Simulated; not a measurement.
CH3OH on a (001) slab of MoS$_{2}$ (R3m (No. 160)), 3 planes, outer planes S (top) and S (bottom), 1 a cell of 34.4 Å², relaxed and still whole (its atoms last):

```xyz
18
Lattice="6.3059 0.0000 0.0000 -3.1529 5.4611 0.0000 0.0000 0.0000 23.0985" Properties=species:S:1:pos:R:3 pbc="T T T"
S     3.1529    1.8204    8.0000
S     1.5765    4.5509    8.0000
S     0.0000    1.8204    8.0000
S    -1.5765    4.5509    8.0000
Mo    1.5788    0.9097    9.5686
Mo    0.0001    3.6425    9.5670
Mo    4.7277    0.9092    9.5690
Mo    3.1521    3.6402    9.5671
S     3.1535    1.8214   11.1388
S     1.5745    4.5498   11.1346
S     0.0014    1.8220   11.1316
S    -1.5766    4.5504   11.1366
C    -0.5065   -0.3025   14.5319
O    -1.3507    0.7434   14.0499
H    -0.1015   -0.9224   13.7133
H    -1.1261   -0.9418   15.1715
H     0.3350    0.0840   15.1294
H    -0.8119    1.3178   13.4796
```

Level of theory: DFT PBE+D3(BJ), scalar-relativistic, plane waves, PAW. Settings: cutoff 420 eV, Γ-centred mesh 3×3×1 on the computed 18-atom cell, Gaussian smearing of 0.05 eV; no spin polarisation. A dipole correction removes the field between periodic images along c.

It binds with 0.27 eV a molecule against the clean slab and the free molecule (no zero-point or thermal terms); its shortest contact is H–S 2.54 Å. Take first-order desorption with no barrier to adsorption, no reaction on the face and an assumed prefactor of 10^13 s⁻¹.

(1) How long does a molecule stay at 400 K?

(2) Where does its peak lie in a desorption experiment heated at 5 K/s?

(3) Is this physisorption or chemisorption?

Answers

(1) τ = ν⁻¹·exp(E/k_BT) with k_BT = 0.0345 eV: E/k_BT = 7.8, so τ ≈ 3×10^-10 s. At about one hit a site a second (10⁻⁶ mbar) the coverage is near τ × 1 s⁻¹, so a layer needs more than atmospheric pressure.

(2) The peak obeys E/(k_B·T_p²) = (ν/β)·exp(−E/k_BT_p). Solving gives T_p ≈ 106 K (E/k_BT_p = 29.6). An error of 0.1 eV in E moves it by about 39 K, and larger molecules have larger prefactors, which lowers it.

(3) The tightest contact, H–S 2.54 Å, is 1.86 times the sum of covalent radii, and deformation and lateral interaction add up to -0.02 eV; under 0.01 e cross the plane between them. This is physisorption.

Wall-clock times, where recorded: PBE+D3(BJ) single point (3 runs, 6 to 18 atoms), 1.9 to 11 s each on 4 threads; PBE+D3(BJ) cell relaxation (3 atoms), 31 s on one thread; PBE+D3(BJ) relaxation (5 runs, 6 to 18 atoms), 11 s to 4.1 min each on 4 threads. They ran on various Arm Neoverse and Intel Xeon processors. Launch command of the longest: `dft run input.yaml --threads 4 --pin off --max-ram 10240MiB --backend cpu --events-out ev --progress --plain --runs-dir out`. This isn't a like-for-like benchmark. The hosts were shared, so the times are rough. The program was a development build.
